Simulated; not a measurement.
# CeSb (Fm-3m): notebook

Runs on CeSb. Level: LDA+U. Tasks: band structure.

Everything below comes from runs of the program. Logs are shortened: lines on timing, memory, paths and dates and some standing lists are left out, and cuts for length are marked.

### 1 The structure

It takes space group Fm-3m (No. 225, cubic). The conventional cell has a = 6.399 Å, b = 6.399 Å, c = 6.399 Å, α = 90.00°, β = 90.00°, γ = 90.00°. Ce (site symmetry m-3m) has 6 Sb at 3.20 Å as nearest neighbours. Around Sb (site symmetry m-3m) lie 6 Ce at 3.20 Å.

### 2 Band structure, LDA+U, collinear spin, ferromagnetic start

File input.yaml:

```yaml
crystal:
  lattice:
    - [0.0, 3.1995, 3.1995]
    - [3.1995, 0.0, 3.1995]
    - [3.1995, 3.1995, 0.0]
  atoms:
    - { symbol: Ce, position: [0.0, 0.0, 0.0], spin: 1.0 }
    - { symbol: Sb, position: [0.5, 0.5, 0.5] }
hamiltonian:
  xc: lda
  pseudopotentials: { kind: paw }
  hubbard: { sites: [{ species: Ce, l: f, u_eff: 3.0 }] }
magnetization:
  spin_polarized: true
kpoints:
  mp_grid: { grid: [7, 7, 7] }
  band_path:
    path:
      - [[0.0, 0.0, 0.0], [0.5, 0.0, 0.5], [0.5, 0.25, 0.75], [0.375, 0.375, 0.75], [0.0, 0.0, 0.0], [0.5, 0.5, 0.5], [0.625, 0.25, 0.625], [0.5, 0.25, 0.75], [0.5, 0.5, 0.5], [0.375, 0.375, 0.75]]
      - [[0.625, 0.25, 0.625], [0.5, 0.0, 0.5]]
    npoints: 14
scf:
  occupations: { method: fermi_dirac, width: 0.05 }
  n_extra_bands: 6
output:
  forces: true
  stress: true
  eigenvalues: true
  fatbands: false
```

Potentials or basis: built-in PAW.

The run is started by

```bash
> dft run input.yaml --threads 2 --pin off --max-ram 5632MiB --backend cpu --events-out ev --progress --plain --runs-dir out
```

What it wrote:

```text
Warning: RAYON_NUM_THREADS=2 ignored (pool sized by the plan → 2); use --threads N
Ce: projections on atomic orbitals take those of the free atom [Kr 4d10] 4f1 5s2 5p6 5d1 6s2, of charge +0.00 (hamiltonian.pseudopotentials.projection_atoms); the dataset's partial waves leave at most 1.4e-5 of an orbital's norm unspanned inside its sphere
Sb: projections on atomic orbitals take those of the free atom [Kr] 4d10 5s2 5p3, of charge +0.00 (hamiltonian.pseudopotentials.projection_atoms); the dataset's partial waves leave at most 3.6e-6 of an orbital's norm unspanned inside its sphere
scf.n_extra_bands = 6 over 14 filled bands (N_el = 27.0): the run solves 20 bands
Engine: dft, x86_64-unknown-linux-gnu
Pseudopotentials: kind: paw
Pseudopotential: Ce, paw, valence charge 12, recommended cutoff 420 eV (normal), Ce.paw
Pseudopotential: Sb, paw, valence charge 15, recommended cutoff 420 eV (normal), Sb.paw
Functional definition: SPW92
  exchange = slater_x
  correlation = pw_c
Crystal: 2 atoms, lattice volume = 65.505 Å³
Basis set: ecut = 420 eV, 1243 PW (Γ)
Bands: 27, of which v1, the nominal top of the filled ones, is band 14 counted from 1 (13 counted from 0)
Symmetry: 48 space group operations
Space group: Fm-3m (ITA 225), of the structure as read, at distance tolerance 4.0e-5 Å
Magnetic group: BNS 225.116 (UNI 1618), of the structure as read, at distance tolerance 4.0e-5 Å
k-points: 20 of 343
Non-local potential: Ce, projectors of the file, l = 0: 3, l = 1: 2, l = 2: 2, l = 3: 3
Non-local potential: Sb, projectors of the file, l = 0: 2, l = 1: 2, l = 2: 2, l = 3: 2
PAW form: soft (Blöchl's): semilocal exchange-correlation on the pseudo side does not see the compensation charge
PAW frozen core: Ce, regenerated for the run's functional, and the local potential with it (the file was generated under x = pbe(κ = 0.804, μ = 0.2195149727645171), c = pbe(β = 0.06672455060314922))
PAW frozen core: Sb, regenerated for the run's functional, and the local potential with it (the file was generated under x = pbe(κ = 0.804, μ = 0.2195149727645171), c = pbe(β = 0.06672455060314922))
PAW one-centre angular grid: Ce, 590 points (default); XC on 64 Gauss nodes
PAW one-centre angular grid: Sb, 590 points (default); XC on 64 Gauss nodes
Initial density: superposition of atomic densities (chi_scale 0.1, normalization cell, long waves kept (reshape's long-wave potential 0.00 eV rms))
Initial wavefunctions: pseudopotential atomic-orbital guess
Functional: x = slater, c = lda
SCF iter   1: F=—  HF=-12735.599282 eV  |F-HF|=—  |Δ(HF+E_count)|=         —  Δρ=7.41e-2 (↑2.82e-2 ↓7.41e-2)  dr2=1.96e0  dr2_m=4.65e-1  M=0.946 μB ∫|m|=0.981 μB  β_m=0.30  ethr=3.10e-3  ⟨swp⟩=6.0  Hψ=5164  notcnv=0  defer=6
preconditioner: auto → none  [insulator: Δε(μ)=0.248 eV  Ē_g=7.163 eV  σ=0.050 eV  W_gap=0.53  n_scr=14 (ndim 8)  ℏωp=13.8 eV  f_vac=0.001  D(μ)=0.44/eV (n_scr^D=0)  ε∞_Penn≈4.7]
SCF iter   2: F=—  HF=-12734.910741 eV  |F-HF|=—  |Δ(HF+E_count)|=   6.89e-1  Δρ=5.06e-2 (↑1.71e-2 ↓5.06e-2)  dr2=5.69e-1  dr2_m=2.81e-1  M=0.970 μB ∫|m|=1.020 μB  β_m=0.48  ethr=3.10e-3  ⟨swp⟩=2.6  Hψ=2397  notcnv=0
preconditioner: auto → Kerker (q_TF=auto, 2.354 Å⁻¹)  [metal: Δε(μ)=0.006 eV  Ē_g=6.045 eV  σ=0.050 eV  W_gap=0.03  n_scr=14 (ndim 8)  ℏωp=13.8 eV  f_vac=0.002  D(μ)=9.33/eV (n_scr^D=136)]
spin=Collinear: Kerker preconditioning applied to the charge; magnetization (m = ρ↑ − ρ↓) channel mixes plain (no charge-response kernel on spin).
[... 5 lines left out ...]
Bands: 20, of which v1, the nominal top of the filled ones, is band 14 counted from 1 (13 counted from 0)
Symmetry: 12 space group operations
k-points: 44 of 343
Initial density: handed on by an earlier stage of this run
[... 1 line left out ...]
iteration 1: the SCF starts in the orbital order of the open f shells that the search before it chose, by its bands or by converging an SCF in each of two, with that order's moments; the next order that was found lies 2 meV higher
[... 1 line left out ...]
spin=Collinear: Kerker preconditioning applied to the charge; magnetization (m = ρ↑ − ρ↓) channel mixes plain (no charge-response kernel on spin).
[... 5 lines left out ...]
iter 7 did not close the SCF: its close was put off for a magnetic moment that had not settled (scf_convergence_deferred on its scf_iter line)
SCF iter   7: F=-12734.775917 eV  HF=-12734.775917 eV  |F-HF|=1.51e-8  |Δ(HF+E_count)|=   1.64e-7  Δρ=4.99e-6 (↑4.99e-6 ↓1.79e-6)  dr2=1.04e-8  dr2_m=4.40e-9  M=0.971 μB ∫|m|=1.061 μB  β_m=0.96  ethr=3.62e-10  ⟨swp⟩=5.5  Hψ=7615  notcnv=0
SCF iter   8: F=-12734.775917 eV  HF=-12734.775917 eV  |F-HF|=3.68e-9  |Δ(HF+E_count)|=   6.74e-8  Δρ=2.83e-6 (↑2.83e-6 ↓1.67e-6)  dr2=1.21e-8  dr2_m=6.44e-10  M=0.971 μB ∫|m|=1.061 μB  ethr=3.83e-11  ⟨swp⟩=2.2  Hψ=6395  notcnv=0
SCF 1 converged in 8 iterations: F = -12734.775917 eV  dr2 = 1.21e-8
Symmetry: 4 space group operations
k-points: 100 of 343
[... 1 line left out ...]
Starting moments: Σ|m| = 1 μB on 1 of 2 sites; this step starts from the density that it was given
[... 3 lines left out ...]
spin=Collinear: Kerker preconditioning applied to the charge; magnetization (m = ρ↑ − ρ↓) channel mixes plain (no charge-response kernel on spin).
[... 3 lines left out ...]
an SCF along what the orbitals of the run's state read of its open shells (or to have them read: on a GPU, or by another smearing), with 44 of the crystal's symmetry operations given up (100 k-points in place of 20), reached no lower state that the run goes on to. This is no proof of a minimum
NSCF: frozen V_eff on 142 k-points
SCF converged after 15 iterations (7 of them in the search for the orbital order of the open f shells)
Magnetization: 0.9714 μB (13.9857 up, 13.0143 down)
Absolute magnetization: 1.0451 μB (∫|ρ↑−ρ↓|, with the PAW one-centre terms)
Spin contamination: 0.0246 ħ² per cell (⟨S²⟩ above its minimum at these occupations)
Per-site moments (μB) at R_I (Å): [(0.9720986484608866, 1.3197937499999999), (-0.029106050799135464, 1.3197937499999999)]
Free energy (F): -12734.775917 eV
Harris-Foulkes:  -12734.775917 eV  (|F-HF|=3.68e-9)
Internal energy: -12734.773408 eV  (E = F + TS)
E sigma→0 (E₀):  -12734.774663 eV
Entropy (-TS):   -0.002510 eV (-1.255 meV/atom)
Fermi energy:    10.194389 eV
--- Per-component energies (eV) ---
  E_band       = -202.607893
  E_kinetic    = 576.980328
  E_local      = -2121.868103  (includes V_loc(G=0)·N_el)
  E_nonlocal   = 333.820443
  E_hartree    = 910.115002
  E_xc         = -358.120158
  E_vxc        = -342.942018  (∫ρ·V_xc dr)
  E_hubbard    = 0.190234  (on-site DFT+U / exact-exchange correction)
  E_vhub       = -1.246270  (the Hubbard potential's part of the band-sum identity)
  E_paw        = -9731.943965  (= ΣΔE_a)
  E_vpaw       = -467.582310  (= ΣTr[D̂ρ^β])
  E_aug_tail   = -0.000002  (compensation charges beyond the density's cutoff)
  E_ewald      = -2344.941360
  E_core_change = 0.994174  (= ΣΔE_core)
  E_smearing   = -0.002510  (= −TS)
  E_closure    = 0.000000  (closes the sum)
  Σ components = -12734.775917   (vs F -12734.775917, Δ=0.00e0)
--- Forces (eV/Å), atoms counted from 1 ---
  atom   1  Ce    -0.00000000     0.00000000    -0.00000000
  atom   2  Sb     0.00000000    -0.00000000     0.00000000
  max |Σ_I F_I| component: 6.65e-29 eV/Å
--- Stress (GPa, compression-positive) ---
       -2.301084       0.061653      -0.061653
        0.061653      -2.301084       0.061653
       -0.061653       0.061653      -2.301084
  P = ⅓ Tr σ = -2.3011 GPa (-23.011 kbar)
--- Band table (eV; the first three rows and the last of 88) ---
  k-point 0 ↑: bands = ["-24.5291", "-17.5210", "-17.5210", "-17.4904", "-17.4882", "-17.4882", "-7.1891", "-7.1862", "-7.1862", "0.9148", "8.5858", "10.3879", "10.3879", "11.2114", "11.2171", "11.2171", "11.5635", "11.8668", "11.9449", "11.9449"]
  k-point 1 ↑: bands = ["-24.5261", "-17.5215", "-17.5215", "-17.4901", "-17.4881", "-17.4878", "-7.2466", "-7.1892", "-7.1866", "1.1342", "8.5488", "9.3551", "9.7129", "10.2992", "11.3812", "11.4628", "11.5174", "11.9090", "11.9598", "12.1274"]
  k-point 2 ↑: bands = ["-24.5195", "-17.5228", "-17.5227", "-17.4893", "-17.4877", "-17.4869", "-7.3759", "-7.1901", "-7.1875", "1.6790", "7.7929", "8.5405", "8.8798", "9.4220", "11.5436", "11.8357", "11.8704", "11.9659", "11.9978", "12.1696"]
  k-point 43 ↓: bands = ["-24.0796", "-17.5278", "-17.5219", "-17.4962", "-17.4923", "-17.4908", "-7.0293", "-7.0278", "-6.9307", "1.8855", "8.0470", "8.5537", "8.7849", "11.7852", "12.2257", "12.4219", "12.5030", "12.5152", "12.5870", "12.9390"]
Occupation matrices written to <dir>
```

It took 17 s on 2 threads of AMD EPYC 9R45 (Zen 5), shared host; peak memory 0.95 GiB.

Results:

```yaml
Free_energy: -12734.7759 eV
Pressure: -2.3 GPa
Band_gap_on_the_k_mesh: none (metal or under the smearing width)
Net_moment: 0.97 μB per cell
Absolute_moment: 1.05 μB per cell
Site_moments: Ce +0.97; Sb -0.03 μB
```

Levels at the corners of the path, in eV from the Fermi level:
Spin up:
| point | band 12 | band 13 | band 14 | band 15 | band 16 | band 17 |
| --- | --- | --- | --- | --- | --- | --- |
| Γ | 0.19 | 0.19 | 1.02 | 1.02 | 1.02 | 1.37 |
| X | -1.34 | -0.51 | -0.36 | -0.13 | 1.70 | 1.80 |
| W | -1.65 | -1.63 | -1.17 | 1.47 | 1.61 | 1.76 |
| K | -1.73 | -1.38 | -0.95 | 0.88 | 1.69 | 1.75 |
| Γ | 0.19 | 0.19 | 1.02 | 1.02 | 1.02 | 1.37 |
| L | -1.83 | -1.83 | -1.17 | 1.59 | 1.74 | 1.77 |
| U | -1.74 | -1.17 | -1.16 | 0.93 | 1.69 | 1.78 |
| W | -1.65 | -1.63 | -1.17 | 1.47 | 1.61 | 1.76 |
| L | -1.83 | -1.83 | -1.17 | 1.59 | 1.74 | 1.77 |
| K | -1.73 | -1.38 | -0.95 | 0.88 | 1.69 | 1.75 |
| U | -1.74 | -1.17 | -1.16 | 0.93 | 1.69 | 1.78 |
| X | -1.34 | -0.51 | -0.36 | -0.13 | 1.70 | 1.80 |
Spin down:
| point | band 9 | band 10 | band 11 | band 12 | band 13 | band 14 | band 15 | band 16 | band 17 | band 18 |
| --- | --- | --- | --- | --- | --- | --- | --- | --- | --- | --- |
| Γ | -17.05 | -9.28 | 0.28 | 0.28 | 0.39 | 1.08 | 1.08 | 1.17 | 1.92 | 1.92 |
| X | -17.14 | -8.63 | -1.72 | -0.44 | -0.32 | -0.32 | 2.21 | 2.30 | 2.32 | 2.33 |
| W | -17.15 | -8.33 | -1.91 | -1.59 | -1.59 | 1.81 | 1.89 | 2.24 | 2.32 | 2.33 |
| K | -17.11 | -8.36 | -2.05 | -1.70 | -1.11 | 1.01 | 2.18 | 2.23 | 2.30 | 2.32 |
| Γ | -17.05 | -9.28 | 0.28 | 0.28 | 0.39 | 1.08 | 1.08 | 1.17 | 1.92 | 1.92 |
| L | -17.05 | -7.89 | -3.50 | -1.79 | -1.77 | 2.03 | 2.21 | 2.27 | 2.28 | 2.34 |
| U | -17.11 | -8.36 | -2.05 | -1.69 | -1.11 | 1.00 | 2.19 | 2.25 | 2.32 | 2.32 |
| W | -17.15 | -8.33 | -1.91 | -1.59 | -1.59 | 1.81 | 1.89 | 2.24 | 2.32 | 2.33 |
| L | -17.05 | -7.89 | -3.50 | -1.79 | -1.77 | 2.03 | 2.21 | 2.27 | 2.28 | 2.34 |
| K | -17.11 | -8.36 | -2.05 | -1.70 | -1.11 | 1.01 | 2.18 | 2.23 | 2.30 | 2.32 |
| U | -17.11 | -8.36 | -2.05 | -1.69 | -1.11 | 1.00 | 2.19 | 2.25 | 2.32 | 2.32 |
| X | -17.14 | -8.63 | -1.72 | -0.44 | -0.32 | -0.32 | 2.21 | 2.30 | 2.32 | 2.33 |

Eigenvalues of the final occupation matrices:
```
  site  spin  trace                         eigenvalues
site 1     1   1.03  0.00 0.01 0.01 0.01 0.02 0.02 0.98
site 1     2   0.05  0.00 0.01 0.01 0.01 0.01 0.01 0.01
```

Caveat: the magnetic or orbital state may not be the lowest; spin-orbit coupling is left out, which moves the levels of the heavy elements; the PAW data sets come from PBE, with cores solved anew for the run's functional, which leaves a small shift of forces and pressure. The state reached can hang on the start; a lower one may exist.

### 3 Band structure, LDA+U, collinear spin, ferromagnetic start

input.yaml: that of step 2 with these lines changed.

```diff
@@ -11,3 +11,3 @@
   pseudopotentials: { kind: paw }
-  hubbard: { sites: [{ species: Ce, l: f, u_eff: 3.0 }] }
+  hubbard: { sites: [{ species: Ce, l: f, u_eff: 4.0 }] }
 magnetization:
@@ -28,2 +28,2 @@
   eigenvalues: true
-  fatbands: false
+  fatbands: true
```

Potentials or basis: built-in PAW.

The run is started by

```bash
> dft run input.yaml --threads 2 --pin off --max-ram 5632MiB --backend cpu --events-out ev --progress --plain --runs-dir out
```

Run time: 11 s. Hardware: 2 threads of AMD EPYC 9R45 (Zen 5), shared host; peak memory 0.69 GiB.

It converged, with:

```yaml
Free_energy: -12734.7213 eV
Pressure: -1.6 GPa
Band_gap_on_the_k_mesh: none (metal or under the smearing width)
Net_moment: 1.01 μB per cell
Absolute_moment: 1.05 μB per cell
Site_moments: Ce +0.99; Sb -0.01 μB
```

Levels at the corners of the path, in eV from the Fermi level:
Spin up:
| point | band 12 | band 13 | band 14 | band 15 | band 16 | band 17 |
| --- | --- | --- | --- | --- | --- | --- |
| Γ | 0.39 | 0.39 | 0.39 | 1.10 | 1.10 | 1.10 |
| X | -1.53 | -0.43 | -0.24 | -0.24 | 2.32 | 2.42 |
| W | -1.55 | -1.55 | -1.53 | 1.93 | 1.93 | 2.36 |
| K | -1.67 | -1.52 | -1.07 | 1.04 | 2.27 | 2.37 |
| Γ | 0.39 | 0.39 | 0.39 | 1.10 | 1.10 | 1.10 |
| L | -1.76 | -1.76 | -1.58 | 2.19 | 2.36 | 2.36 |
| U | -1.67 | -1.52 | -1.07 | 1.04 | 2.27 | 2.37 |
| W | -1.55 | -1.55 | -1.53 | 1.93 | 1.93 | 2.36 |
| L | -1.76 | -1.76 | -1.58 | 2.19 | 2.36 | 2.36 |
| K | -1.67 | -1.52 | -1.07 | 1.04 | 2.27 | 2.37 |
| U | -1.67 | -1.52 | -1.07 | 1.04 | 2.27 | 2.37 |
| X | -1.53 | -0.43 | -0.24 | -0.24 | 2.32 | 2.42 |
Spin down:
| point | band 11 | band 12 | band 13 | band 14 | band 15 | band 16 |
| --- | --- | --- | --- | --- | --- | --- |
| Γ | 0.48 | 0.48 | 0.48 | 1.26 | 1.26 | 1.26 |
| X | -1.63 | -0.31 | -0.19 | -0.19 | 2.84 | 2.85 |
| W | -1.84 | -1.49 | -1.49 | 2.21 | 2.21 | 2.88 |
| K | -1.95 | -1.60 | -1.04 | 1.18 | 2.78 | 2.88 |
| Γ | 0.48 | 0.48 | 0.48 | 1.26 | 1.26 | 1.26 |
| L | -3.41 | -1.73 | -1.73 | 2.56 | 2.87 | 2.87 |
| U | -1.95 | -1.60 | -1.04 | 1.18 | 2.78 | 2.88 |
| W | -1.84 | -1.49 | -1.49 | 2.21 | 2.21 | 2.88 |
| L | -3.41 | -1.73 | -1.73 | 2.56 | 2.87 | 2.87 |
| K | -1.95 | -1.60 | -1.04 | 1.18 | 2.78 | 2.88 |
| U | -1.95 | -1.60 | -1.04 | 1.18 | 2.78 | 2.88 |
| X | -1.63 | -0.31 | -0.19 | -0.19 | 2.84 | 2.85 |

Eigenvalues of the final occupation matrices:
```tsv
site	spin	trace	eigenvalues
site 1	1	1.05	0.00 0.00 0.00 0.01 0.01 0.01 1.00
site 1	2	0.04	0.00 0.00 0.00 0.00 0.01 0.01 0.01
```

Caveat: the magnetic or orbital state may not be the lowest; spin-orbit coupling is left out, which moves the levels of the heavy elements; the PAW data sets come from PBE, with cores solved anew for the run's functional, which leaves a small shift of forces and pressure. The state reached can hang on the start; a lower one may exist.

### 4 Band structure, LDA+U, collinear spin, ferromagnetic start

input.yaml: that of step 3 with these lines changed.

```diff
@@ -11,3 +11,3 @@
   pseudopotentials: { kind: paw }
-  hubbard: { sites: [{ species: Ce, l: f, u_eff: 4.0 }] }
+  hubbard: { sites: [{ species: Ce, l: f, u_eff: 5.0 }] }
 magnetization:
@@ -28,2 +28,6 @@
   eigenvalues: true
-  fatbands: true
+  fatbands: false
+  write_density: true
+  write_potential: true
+  elf: true
+  volumetric_format: npy
```

The run is started by

```bash
> dft run input.yaml --threads 2 --pin off --max-ram 5632MiB --backend cpu --events-out ev --progress --plain --runs-dir out
```

It took 5.5 s on 2 threads of AMD EPYC 9R45 (Zen 5), shared host; peak memory 0.57 GiB.

The run converged. Its results:

* Free energy: -12734.6796 eV
* Pressure: -1.5 GPa
* Band gap on the k mesh: none (metal or under the smearing width)
* Net moment: 1.01 μB per cell
* Absolute moment: 1.05 μB per cell
* Site moments: Ce +0.99; Sb -0.01 μB

Levels at the corners of the path, in eV from the Fermi level:
Spin up:
| point | band 12 | band 13 | band 14 | band 15 | band 16 | band 17 |
| --- | --- | --- | --- | --- | --- | --- |
| Γ | 0.46 | 0.46 | 0.46 | 1.07 | 1.07 | 1.07 |
| X | -1.70 | -0.45 | -0.23 | -0.23 | 2.73 | 2.74 |
| W | -1.89 | -1.57 | -1.57 | 2.10 | 2.10 | 2.76 |
| K | -2.03 | -1.68 | -1.09 | 1.06 | 2.67 | 2.77 |
| Γ | 0.46 | 0.46 | 0.46 | 1.07 | 1.07 | 1.07 |
| L | -2.17 | -1.78 | -1.78 | 2.55 | 2.77 | 2.77 |
| U | -2.03 | -1.68 | -1.09 | 1.06 | 2.67 | 2.77 |
| W | -1.89 | -1.57 | -1.57 | 2.10 | 2.10 | 2.76 |
| L | -2.17 | -1.78 | -1.78 | 2.55 | 2.77 | 2.77 |
| K | -2.03 | -1.68 | -1.09 | 1.06 | 2.67 | 2.77 |
| U | -2.03 | -1.68 | -1.09 | 1.06 | 2.67 | 2.77 |
| X | -1.70 | -0.45 | -0.23 | -0.23 | 2.73 | 2.74 |
Spin down:
```csv
point,band 10,band 11,band 12,band 13,band 14,band 15,band 16,band 17
Γ,-9.22,0.53,0.53,0.53,1.22,1.22,1.22,1.86
X,-8.58,-1.65,-0.33,-0.18,-0.18,2.81,3.26,3.34
W,-8.28,-1.86,-1.51,-1.51,2.32,2.32,3.28,3.33
K,-8.30,-1.97,-1.62,-1.06,1.19,3.16,3.19,3.28
Γ,-9.22,0.53,0.53,0.53,1.22,1.22,1.22,1.86
L,-7.81,-3.43,-1.76,-1.76,2.88,3.28,3.28,3.28
U,-8.30,-1.97,-1.62,-1.06,1.19,3.16,3.19,3.28
W,-8.28,-1.86,-1.51,-1.51,2.32,2.32,3.28,3.33
L,-7.81,-3.43,-1.76,-1.76,2.88,3.28,3.28,3.28
K,-8.30,-1.97,-1.62,-1.06,1.19,3.16,3.19,3.28
U,-8.30,-1.97,-1.62,-1.06,1.19,3.16,3.19,3.28
X,-8.58,-1.65,-0.33,-0.18,-0.18,2.81,3.26,3.34
```

Eigenvalues of the final occupation matrices:
```
  site  spin  trace                         eigenvalues
site 1     1   1.04  0.00 0.00 0.00 0.01 0.01 0.01 1.00
site 1     2   0.03  0.00 0.00 0.00 0.00 0.01 0.01 0.01
```

Caveat: the magnetic or orbital state may not be the lowest; spin-orbit coupling is left out, which moves the levels of the heavy elements; the PAW data sets come from PBE, with cores solved anew for the run's functional, which leaves a small shift of forces and pressure.
